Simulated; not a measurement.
# MgSe: the effect of functional

The system is MgSe.

```
Se Mg
1.0
     0.00000    2.66986    2.66986
     2.66986    0.00000    2.66986
     2.66986    2.66986    0.00000
Se Mg
1 1
Cartesian
  2.6699 2.6699 2.6699
  0.0000 0.0000 0.0000
```

The cell isn't the ideal one: volume scaled by 0.94.

Alike in all runs:

```yaml
Program: an electronic-structure code
Task: single point
Potentials_or_basis: all-electron LAPW, scalar-relativistic
Basis_error_allowed: 0.001 eV/atom
k_mesh: 8 × 8 × 8
Occupations: fermi-dirac, width 0.05 eV
Spin: no spin polarisation
```

Q: One run gave: gap on the mesh 2.60 eV; pressure 5.6 GPa. Which functional did it use?
A. PBEsol
B. LDA
C. r2SCAN

A: C.

```csv
functional,cutoff,gap on the mesh (eV),pressure (GPa)
LDA,204 eV (chosen from the basis error),1.76,2.2
PBEsol,203 eV (chosen from the basis error),1.87,4.5
r2SCAN,203 eV (chosen from the basis error),2.60,5.6
```

A k mesh can miss the band edges.

Runs at the PBE level aren't shown here.

Wall time of the runs with 2 atoms in the input: LDA single point, 1.6 s; PBEsol single point, 1.6 s; r2SCAN single point, 2.3 s. They ran on one thread of AMD EPYC 9R45 (Zen 5). Each time covers all that its run computed. The hosts were shared, so the times are rough. The program was a development build.
